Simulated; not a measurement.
The geometry is COD entry 1523579, unchecked; take it as a test cell. The listed cell was then made from it by scaling, straining or moving an atom.

An input for ZrRh: DFT, PBEsol, all-electron PAW with datasets made for the crystal, scalar-relativistic.

Command: `dft run input.yaml --threads 1 --pin off --max-ram 3072MiB --backend cpu --events-out ev --progress --plain --runs-dir out` The run took 9 s on 1 thread of Arm Neoverse V1, on a shared host, peak memory 0.45 GiB.

```yaml
crystal:
  lattice:
    - [3.3596242499, 0.0, 0.0]
    - [0.0, 3.3596242499, 0.0]
    - [0.0, 0.0, 3.3596242499]
  atoms:
    - { symbol: Zr, position: [0.5, 0.5, 0.5] }
    - { symbol: Rh, position: [0.0, 0.0, 0.0] }
kpoints:
  mp_grid: { grid: [11, 11, 11] }
scf:
  occupations: { method: fermi_dirac, width: 0.05 }
hamiltonian:
  xc: pbesol
  pseudopotentials: { kind: all_electron, datasets: crystal }
output:
  forces: true
  stress: true
  eigenvalues: true
  efg: { contact_densities: true }
```

The results part of the log:

```
SCF 1 converged in 10 iterations: F = -227996.435836 eV  dr2 = 2.36e-8
  Residual-converged pass: ⟨swp⟩=3.4  Hψ=2540  notcnv=0  max |occ|·‖R‖ = 5.0e-6 eV (tolerance 5.3e-6 eV)  dr2=2.39e-8  dr2_onsite=5.71e-9  max |Δocc| = 3.3e-10
  greatest PAW one-centre occupation: 0.999 electrons in one spin orbital (limit 2), on the Rh atom at site 1 (counted from 0), in its partial waves of l = 1
SCF converged after 10 iterations
Free energy (F): -227996.435836 eV
Harris-Foulkes:  -227996.435837 eV  (|F-HF|=1.97e-8)
Internal energy: -227996.419120 eV  (E = F + TS)
E sigma→0 (E₀):  -227996.427478 eV
Entropy (-TS):   -0.016716 eV (-8.358 meV/atom)
Past the cutoff: the bands carry plane waves up to 1.75 times it, of which those up to 1.5 times it add -0.000350 eV an atom, each by itself; the spheres take 0.000260 eV an atom off the energy for waves past 1.75 times it
By the cutoff:   a pressure is off by up to 0.007 GPa (1.2 times the spheres' own share and the shells' term, over an atom's volume, and 0.004 GPa: a bound that held against runs at twice the plane waves)
Past the cutoffs: a stress includes 0.0002 GPa for waves and charges beyond them, in addition to the slope of what the spheres take
In the spheres:  the bands' charges fall short by 4.0e-7 e at most (sound up to 1e-3)
Fermi energy:    18.547505 eV
--- Per-component energies (eV) ---
  The terms above E_closure are by the made datasets' own strengths, without shells solved beside the bands.
--- Forces (eV/Å), atoms counted from 1 ---
  atom   1  Zr     0.00000000    -0.00000000     0.00000000
  atom   2  Rh    -0.00000000    -0.00000000    -0.00000000
  max |Σ_I F_I| component: 1.06e-29 eV/Å
--- Stress (GPa, compression-positive) ---
      -13.973942      -0.000000       0.000000
        0.000000     -13.973942       0.000000
        0.000000      -0.000000     -13.973942
  P = ⅓ Tr σ = -13.9739 GPa (-139.739 kbar)
--- PAW observables at the nuclei: V_zz in 10²¹ V/m², potentials from the cell's mean, atoms counted from 1 ---
  atom   1  Zr V_zz =    +0.000000   η = 0.0000   by run symmetry: forbidden
            electrostatic potential = -5928.503861 V   contact ρ = 489789.669632 e/Å³
  atom   2  Rh V_zz =    -0.000000   η = 0.0000   by run symmetry: forbidden
            electrostatic potential = -7022.010393 V   contact ρ = 788711.046419 e/Å³
--- Band table (eV; the first three rows and the last of 56) ---
  k-point 0: bands = ["-59.8072", "-30.7765", "-27.7104", "-27.7104", "-27.7104", "-8.6402", "-8.6402", "-8.6402", "11.8593", "14.0622", "14.0622", "16.4456", "16.4456", "16.4456", "19.5753", "19.5753", "22.3974", "22.3974", "22.3974"]
  k-point 1: bands = ["-59.8070", "-30.7751", "-27.7122", "-27.7101", "-27.7101", "-8.6693", "-8.6387", "-8.6387", "12.0122", "14.1303", "14.1665", "16.4316", "16.4316", "16.4792", "19.4417", "19.6251", "21.9605", "21.9605", "22.3251"]
  k-point 2: bands = ["-59.8067", "-30.7714", "-27.7170", "-27.7093", "-27.7093", "-8.7468", "-8.6347", "-8.6347", "12.4527", "14.3286", "14.4488", "16.3987", "16.3987", "16.5728", "19.0710", "19.7251", "21.1199", "21.1199", "22.1291"]
  k-point 55: bands = ["-59.8022", "-30.6995", "-27.7381", "-27.7380", "-27.7380", "-8.9104", "-8.9104", "-8.9095", "15.3972", "15.5119", "15.5119", "16.5303", "16.5303", "16.5845", "17.8176", "17.8176", "22.7419", "22.7419", "23.9441"]
```
